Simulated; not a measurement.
Geometry optimisation: input, command and trajectory.

```yaml
crystal:
  lattice:
    - [3.9151027335, -3.9123824958, 0.0]
    - [3.9151027335, 3.9123824958, 0.0]
    - [-3.9070935494, 0.0, 3.9954103287]
  atoms:
    - { symbol: Ge, position: [0.25128952, 0.25128952, 0.50011858] }
    - { symbol: Ge, position: [0.74871048, 0.74871048, 0.49988142] }
    - { symbol: Pt, position: [0.25079966, 0.74920034, 0.5] }
    - { symbol: Pt, position: [0.74920034, 0.25079966, 0.5] }
    - { symbol: Pt, position: [0.69280135, 0.69280135, 0.0022675] }
    - { symbol: Pt, position: [0.30719865, 0.30719865, 0.9977325] }
    - { symbol: Pt, position: [0.8084247, 0.1915753, 0.0] }
    - { symbol: Pt, position: [0.1915753, 0.8084247, 0.0] }
basis:
  ecutwfc: 500
kpoints:
  mp_grid: { grid: [8, 8, 10] }
hamiltonian:
  xc: r2scan
scf:
  occupations: { method: gaussian, width: 0.1 }
output:
  forces: true
  stress: true
  eigenvalues: true
relax:
  adjacent_minimum: "off"
  f_tol: 0.01
  max_steps: 40
```

```bash
dft run input.yaml --threads 2 --pin off --max-ram 5120MiB --backend cpu --events-out ev --progress --plain --runs-dir out
```

Method: DFT r2SCAN, scalar-relativistic, plane waves, PAW.

Of 8 frames 8 are shown, positions in Å and forces in eV/Å; the SCF threshold varies from step to step. The mark taken_back stands on steps that the optimiser undid.

```xyz
8
Lattice="3.9151 -3.9124 0.0000 3.9151 3.9124 0.0000 -3.9071 0.0000 3.9954" Properties=species:S:1:pos:R:3:forces:R:3 pbc="T T T" step=1 free_energy_over_end_meV_per_atom=4.86
Ge    0.0136    0.0000    1.9982    0.0160    0.0000    0.0031
Ge    3.9095    0.0000    1.9972   -0.0160    0.0000   -0.0031
Pt    1.9616    1.9499    1.9977    0.0000   -0.0157    0.0000
Pt    1.9616   -1.9499    1.9977    0.0000    0.0157    0.0000
Pt    5.4159    0.0000    0.0091   -0.0121    0.0000    0.0102
Pt   -1.4928    0.0000    3.9864    0.0121    0.0000   -0.0102
Pt    3.9151   -2.4134    0.0000    0.0000   -0.0043    0.0000
Pt    3.9151    2.4134    0.0000    0.0000    0.0043    0.0000
8
Lattice="3.9151 -3.9124 0.0000 3.9151 3.9124 0.0000 -3.9071 0.0000 3.9954" Properties=species:S:1:pos:R:3:forces:R:3 pbc="T T T" step=2 free_energy_over_end_meV_per_atom=4.83
Ge    0.0160    0.0000    1.9981    0.0176    0.0000   -0.0010
Ge    3.9071    0.0000    1.9973   -0.0176    0.0000    0.0010
Pt    1.9616    1.9477    1.9977    0.0000   -0.0149    0.0000
Pt    1.9616   -1.9477    1.9977    0.0000    0.0149    0.0000
Pt    5.4143    0.0000    0.0115    0.0023    0.0000    0.0158
Pt   -1.4912    0.0000    3.9840   -0.0023    0.0000   -0.0158
Pt    3.9151   -2.4141    0.0000    0.0000   -0.0054    0.0000
Pt    3.9151    2.4141    0.0000    0.0000    0.0054    0.0000
8
Lattice="3.9151 -3.9124 0.0000 3.9151 3.9124 0.0000 -3.9071 0.0000 3.9954" Properties=species:S:1:pos:R:3:forces:R:3 pbc="T T T" step=3 free_energy_over_end_meV_per_atom=4.93 taken_back
Ge    0.1086    0.0000    1.9920    0.0428    0.0000   -0.0940
Ge    3.8145    0.0000    2.0034   -0.0428    0.0000    0.0940
Pt    1.9616    1.8612    1.9977    0.0000    0.1049    0.0000
Pt    1.9616   -1.8612    1.9977    0.0000   -0.1049    0.0000
Pt    5.3608    0.0000    0.1066    0.4818    0.0000    0.1902
Pt   -1.4377    0.0000    3.8888   -0.4818    0.0000   -0.1902
Pt    3.9151   -2.4390    0.0000    0.0000    0.0274    0.0000
Pt    3.9151    2.4390    0.0000    0.0000   -0.0274    0.0000
8
Lattice="3.9151 -3.9124 0.0000 3.9151 3.9124 0.0000 -3.9071 0.0000 3.9954" Properties=species:S:1:pos:R:3:forces:R:3 pbc="T T T" step=4 free_energy_over_end_meV_per_atom=4.07
Ge    0.0649    0.0000    1.9950    0.0442    0.0000   -0.0357
Ge    3.8582    0.0000    2.0004   -0.0442    0.0000    0.0357
Pt    1.9616    1.9039    1.9977    0.0000    0.0066    0.0000
Pt    1.9616   -1.9039    1.9977    0.0000   -0.0066    0.0000
Pt    5.3917    0.0000    0.0611    0.2000    0.0000    0.1145
Pt   -1.4686    0.0000    3.9343   -0.2000    0.0000   -0.1145
Pt    3.9151   -2.4242    0.0000    0.0000   -0.0024    0.0000
Pt    3.9151    2.4242    0.0000    0.0000    0.0024    0.0000
8
Lattice="3.9151 -3.9124 0.0000 3.9151 3.9124 0.0000 -3.9071 0.0000 3.9954" Properties=species:S:1:pos:R:3:forces:R:3 pbc="T T T" step=5 free_energy_over_end_meV_per_atom=2.17
Ge    0.1188    0.0000    1.9930    0.0492    0.0000   -0.0365
Ge    3.8043    0.0000    2.0025   -0.0492    0.0000    0.0365
Pt    1.9616    1.8544    1.9977    0.0000    0.0647    0.0000
Pt    1.9616   -1.8544    1.9977    0.0000   -0.0647    0.0000
Pt    5.3825    0.0000    0.1244    0.2618    0.0000    0.1324
Pt   -1.4594    0.0000    3.8710   -0.2618    0.0000   -0.1324
Pt    3.9151   -2.4274    0.0000    0.0000    0.0282    0.0000
Pt    3.9151    2.4274    0.0000    0.0000   -0.0282    0.0000
8
Lattice="3.9151 -3.9124 0.0000 3.9151 3.9124 0.0000 -3.9071 0.0000 3.9954" Properties=species:S:1:pos:R:3:forces:R:3 pbc="T T T" step=6 free_energy_over_end_meV_per_atom=0.01
Ge    0.1577    0.0000    1.9957   -0.0016    0.0000    0.0059
Ge    3.7655    0.0000    1.9997    0.0016    0.0000   -0.0059
Pt    1.9616    1.8352    1.9977    0.0000    0.0029    0.0000
Pt    1.9616   -1.8352    1.9977    0.0000   -0.0029    0.0000
Pt    5.4127    0.0000    0.1752    0.0097    0.0000    0.0160
Pt   -1.4896    0.0000    3.8203   -0.0097    0.0000   -0.0160
Pt    3.9151   -2.4078    0.0000    0.0000    0.0102    0.0000
Pt    3.9151    2.4078    0.0000    0.0000   -0.0102    0.0000
8
Lattice="3.9151 -3.9124 0.0000 3.9151 3.9124 0.0000 -3.9071 0.0000 3.9954" Properties=species:S:1:pos:R:3:forces:R:3 pbc="T T T" step=7 free_energy_over_end_meV_per_atom=0.01
Ge    0.1577    0.0000    1.9957   -0.0018    0.0000    0.0058
Ge    3.7655    0.0000    1.9997    0.0018    0.0000   -0.0058
Pt    1.9616    1.8352    1.9977    0.0000    0.0032    0.0000
Pt    1.9616   -1.8352    1.9977    0.0000   -0.0032    0.0000
Pt    5.4127    0.0000    0.1752    0.0093    0.0000    0.0157
Pt   -1.4896    0.0000    3.8203   -0.0093    0.0000   -0.0157
Pt    3.9151   -2.4078    0.0000    0.0000    0.0101    0.0000
Pt    3.9151    2.4078    0.0000    0.0000   -0.0101    0.0000
8
Lattice="3.9151 -3.9124 0.0000 3.9151 3.9124 0.0000 -3.9071 0.0000 3.9954" Properties=species:S:1:pos:R:3:forces:R:3 pbc="T T T" step=8 free_energy_over_end_meV_per_atom=0.00
Ge    0.1593    0.0000    1.9961    0.0005    0.0000   -0.0007
Ge    3.7638    0.0000    1.9993   -0.0005    0.0000    0.0007
Pt    1.9616    1.8318    1.9977    0.0000    0.0022    0.0000
Pt    1.9616   -1.8318    1.9977    0.0000   -0.0022    0.0000
Pt    5.4153    0.0000    0.1807    0.0000    0.0000   -0.0014
Pt   -1.4922    0.0000    3.8147    0.0000    0.0000    0.0014
Pt    3.9151   -2.4054    0.0000    0.0000    0.0017    0.0000
Pt    3.9151    2.4054    0.0000    0.0000   -0.0017    0.0000
```

The run took 9 min on 2 threads of Oxide Virtual Turin-like Processor (Zen 5) (shared host), peak memory 2 GiB.

Spin–orbit coupling is left out, which can shift energies with elements as heavy as these.